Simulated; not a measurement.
The system is Rh.

```
Rh
1.0
     0.00000    1.89785    1.89785
     1.89785    0.00000    1.89785
     1.89785    1.89785    0.00000
Rh
1
Direct
  0.00000 0.00000 0.00000
```

Base run:

- Program: an electronic-structure code
- Functional: r2SCAN
- Potentials or basis: all-electron LAPW, scalar-relativistic
- Cutoff: 278 eV (chosen from the basis error)
- Basis error allowed: 0.001 eV/atom
- k mesh: 12 × 12 × 12
- Occupations: fermi-dirac, width 0.05 eV
- Spin: no spin polarisation

Its results: pressure 0.9 GPa.

The run is repeated on the same cell with these changes: functional from r2SCAN to BLYP. What comes out?

Pressure 21.3 GPa.

Caveats: so large a pressure means that the cell lies far from this level's equilibrium, or that cutoff or potentials fall short (some runs).

Wall-clock times: BLYP band structure, 8.3 s; r2SCAN band structure, 8.7 s. They ran on one thread of Arm Neoverse V2. The times give a sense of scale, and aren't a controlled comparison. The hosts were shared with other jobs. The program was a development build.
